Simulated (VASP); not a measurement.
Input of a VASP 6.6.1 run:

The input INCAR:

```
SYSTEM = LuH2
PREC = Accurate ; ENCUT = 520
EDIFF = 1E-6 ; ISMEAR = -1
SIGMA = 0.05 ; LREAL = .False.
LASPH = .True. ; NELM = 100
ALGO = Fast ; ISIF = 2
LWAVE = .False. ; LCHARG = .False.
GGA = PE ; NBANDS = 20
```

The input KPOINTS:

```
regular mesh
0
Gamma
  9 9 9
  0 0 0
```

Contents of POSCAR:

```
LuH2
1.0
    0.0000000000      2.4824890740      2.4824890740
    2.4824890740      0.0000000000      2.4824890740
    2.4824890740      2.4824890740      0.0000000000
Lu H
1 2
Direct
    0.0000000000      0.0000000000      0.0000000000
    0.7500000000      0.7500000000      0.7500000000
    0.2500000000      0.2500000000      0.2500000000
```

Potentials or basis: VASP PAW PBE potentials, release 64 (Lu, H).

Run with:

```sh
$ cat potpaw_PBE.64/Lu/POTCAR potpaw_PBE.64/H/POTCAR > POTCAR
$ mpirun -np 1 vasp_std > vasp.out
```

**Question.** What does it give for the band gap on the k mesh?

**Answer.** None (metal or under the smearing width).

**Question.** What does it give for the pressure?

**Answer.** 3.6 GPa.

The run has no spin-orbit coupling, so splittings on Lu are missing.

The PBE single point behind this (3 atoms in its input) took 32 s of wall time on one MPI rank of Intel Xeon Platinum 8488C (Sapphire Rapids). The host was shared, so the time is rough.
